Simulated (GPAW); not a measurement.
Input of a GPAW 26.7.0 run:

The input run.py:

```python
from ase.eos import EquationOfState
from ase.io import Trajectory, read
from ase.units import GPa
from gpaw import GPAW, PW

atoms = read('CuO.xyz')

traj = Trajectory('eos.traj', 'w')
volumes, energies = [], []
for x in [0.94, 0.96, 0.98, 1.0, 1.02, 1.04, 1.06]:
    a = atoms.copy()
    a.set_cell(atoms.cell * x**(1 / 3), scale_atoms=True)
    calc = GPAW(mode=PW(800),
                xc='PBE',
                kpts={'size': (10, 10, 5), 'gamma': True},
                occupations={'name': 'fermi-dirac', 'width': 0.05},
                nbands=33,
                convergence={'density': 1e-05, 'energy': 1e-05},
                maxiter=150,
                txt=f'eos-{x:.2f}.txt')
    a.calc = calc
    energies.append(a.get_potential_energy(force_consistent=True))
    volumes.append(a.get_volume())
    p = -a.get_stress()[:3].mean() / GPa
    calc.write(f'eos-{x:.2f}.gpw')
    traj.write(a)
    print(f'{x:.2f} {volumes[-1]:10.4f} A^3 {energies[-1]:14.6f} eV {p:9.3f} GPa', flush=True)

v0, e0, B = EquationOfState(volumes, energies, eos='birchmurnaghan').fit()
print(f'V0 = {v0:.4f} A^3, E0 = {e0:.6f} eV, B0 = {B / GPa:.2f} GPa')
```

Contents of CuO.xyz:

```xyz
4
Lattice="2.3418500000 -1.7113000000 0.0000000000 2.3418500000 1.7113000000 0.0000000000 -0.8500274268 0.0000000000 5.0578693947" Properties=species:S:1:pos:R:3 pbc="T T T"
Cu     0.7459112866     -0.8556500000      2.5289346974
Cu     1.1709250000      0.8556500000      0.0000000000
O      1.7043294299      0.2792841600      3.7934020460
O      2.1293431433     -0.2792841600      1.2644673487
```

Potentials or basis: GPAW PAW data sets (gpaw-data 1.2.1), pw.

Command:

```sh
$ OMP_NUM_THREADS=1 python run.py
```

**Question.** Predict the equilibrium volume.

**Answer.** 10.63 Å³/atom.

**Question.** Predict the pressure derivative of the bulk modulus.

**Answer.** 4.7.

Energy against volume, from the lowest point:
| volume (Å³/atom) | energy (meV/atom) |
| --- | --- |
| 9.527 | 70.60 |
| 9.730 | 45.08 |
| 9.932 | 25.86 |
| 10.135 | 12.35 |
| 10.338 | 3.89 |
| 10.540 | 0.00 |
| 10.743 | 0.18 |

Caveat: with this Cu data set, volumes or pressures lay over 1.5 % or 2 GPa off other programs in two to four cells of ten; the cell was scaled at fixed shape and fractional positions, which overstates the stiffness of a crystal with free parameters, most of all of layers and chains; the run has no spin polarisation.

The PBE equation of state behind this (4 atoms in its input) took 42 min (wall time) on one thread of Arm Neoverse V1. The host was shared with other jobs, which can slow a run.
